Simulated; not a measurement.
Structure: Sc2ZnS4 (Fd-3m) from a database of computed structures, at its r2SCAN minimum. The symmetry is Fd-3m (No. 227, cubic); a = 10.492 Å in the conventional setting, 20.62 Å³ an atom. Sc has 6 S at 2.58 Å; Zn has 4 S at 2.35 Å; S has 1 Zn at 2.35 Å and 3 Sc at 2.58 Å.

```cif
data_structure
_symmetry_space_group_name_H-M 'P 1'
_symmetry_Int_Tables_number 1
_cell_length_a 7.4187
_cell_length_b 7.4187
_cell_length_c 7.4187
_cell_angle_alpha 60.000
_cell_angle_beta 60.000
_cell_angle_gamma 60.000
_cell_volume 288.71
loop_
_atom_site_label
_atom_site_type_symbol
_atom_site_fract_x
_atom_site_fract_y
_atom_site_fract_z
_atom_site_occupancy
Sc1 Sc 0.62500 0.12500 0.12500 1
Sc2 Sc 0.12500 0.62500 0.12500 1
Sc3 Sc 0.12500 0.12500 0.62500 1
Sc4 Sc 0.12500 0.12500 0.12500 1
Zn1 Zn 0.75000 0.75000 0.75000 1
Zn2 Zn 0.50000 0.50000 0.50000 1
S1 S 0.36137 0.87954 0.87954 1
S2 S 0.87954 0.36137 0.87954 1
S3 S 0.87954 0.87954 0.36137 1
S4 S 0.87954 0.87954 0.87954 1
S5 S 0.88863 0.37046 0.37046 1
S6 S 0.37046 0.88863 0.37046 1
S7 S 0.37046 0.37046 0.88863 1
S8 S 0.37046 0.37046 0.37046 1
```

The questions ask for values computed with a PAW code on this geometry. Calculated for a static, non-magnetic cell.

Given (4×4×4 mesh): The r2SCAN gap is direct at Γ: 0.93 eV.

Question: Estimate the gap with PBE on 4×4×4.

Answer: The PBE gap is direct at Γ: 0.54 eV. The gap differs by -0.39 eV from r2SCAN's.

Question: What does HSE06 give for the gap (4×4×4 mesh)?

Answer: The HSE06 gap is direct at Γ: 1.57 eV. The gap differs by +0.64 eV from r2SCAN's.

Question: Estimate the gap with PBE0 on 4×4×4.

Answer: The PBE0 gap is direct at Γ: 2.24 eV. The gap differs by +1.31 eV from r2SCAN's.

Question: How strongly does the crystal screen a field with clamped ions (r2SCAN)?

Answer: The clamped-ion dielectric constant comes out as 6.80 in all directions. Born charges, averaged over directions: Sc +3.70, Zn +2.57, S -2.49 e. The program notes that the ground state's band table doesn't vouch for all the bands that the response reads.

Timing: 7 timed runs behind this (inputs of 14 atoms) took 18 s to 3.4 min of wall time each (median 31 s), on one NVIDIA H100 GPU, with 2 threads of AMD EPYC 7R13 (Zen 3). Among them: r2SCAN single point, 18 s; PBE band structure, 19 s; PBE relaxation, 26 s; r2SCAN relaxation, 31 s; PBE0 single point, 2.9 min; HSE06 single point, 3.4 min. Each time covers all that its run computed. The hosts were shared, so the times are rough. The program was a development build.
